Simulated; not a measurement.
Runs of the program on CuO (Tenorite). It takes space group C2/c (No. 15, monoclinic). The conventional cell has a = 4.684 Å, b = 3.423 Å, c = 5.129 Å, α = 90.00°, β = 99.54°, γ = 90.00°. Cu (site symmetry -1) is surrounded by 4 O at 1.95 to 1.96 Å. Around O (site symmetry 2) lie 4 Cu at 1.95 to 1.96 Å.

```csv
task,level,potentials or basis,cell,cutoff (eV),points for each segment of the path,gap on the mesh (eV),pressure (GPa),V0 of scaled cells (Å³/atom),B0 (GPa),largest force (eV/Å)
band structure,PBE,built-in PAW,as given,420,14,none,5.7,-,-,0.26
band structure,rPW86-PBE,built-in PAW,as given,420,14,none,12.3,-,-,0.22
single point,PBE,built-in PAW,as given,800,-,none,5.7,-,-,0.26
equation of state,r2SCAN,built-in PAW,as given,500,-,-,-,10.06,187,-
equation of state,PBE,built-in PAW small core,as given,420,-,-,-,(c),(a),-
band structure,PBE,PseudoDojo standard (PBE files),as given,1252,14,none,5.6,-,-,(b)
equation of state,RPBE+D4,built-in PAW,as given,420,-,-,-,10.24,168,-
relaxation of cell and atoms,PBEsol+D3(BJ),built-in PAW,relaxed,420,-,-,0.0,-,-,-
```

Alike in all rows: no spin polarisation; k mesh 10 × 10 × 5; smearing fermi-dirac 0.05 eV.

Question: Estimate the missing entries.

Answer: (a) 162; (b) 0.27; (c) 10.47.

Caveats: the run has no spin polarisation; semilocal functionals often make such compounds metallic where correlation or magnetic order opens a gap, which also shifts bond lengths (some runs); the cell was scaled at fixed shape and fractional positions, which overstates the stiffness of a crystal with free parameters, most of all of layers and chains (some runs); the PAW data sets come from PBE, with cores solved anew for the run's functional, which leaves a small shift of forces and pressure (some runs); the PAW data sets were made with another functional, which shifts forces and pressure a little (some runs); the potentials were made for another functional, which shifts forces and pressure (some runs); the plane-wave basis is chosen anew once the cell has moved, so the energies of steps on either side of that aren't comparable (some runs).

A gap of «none» marks a metal or a gap under the smearing width.

Wall-clock times with 4 atoms in the input: rPW86-PBE band structure, 8.7 s; PBE single point, 10 s; PBE band structure (2 runs), 8.5 to 30 s each; PBE equation of state, 29 s; RPBE+D4 equation of state, 39 s; r2SCAN equation of state, 75 s; PBEsol+D3(BJ) cell relaxation, 90 s. They ran on 2 threads of Arm Neoverse V1. Launch command of the longest: `dft run input.yaml --threads 2 --pin off --max-ram 5120MiB --backend cpu --events-out ev --progress --plain --runs-dir out`. Each time covers all that its run computed. The hosts were shared with other jobs. The program was a development build.
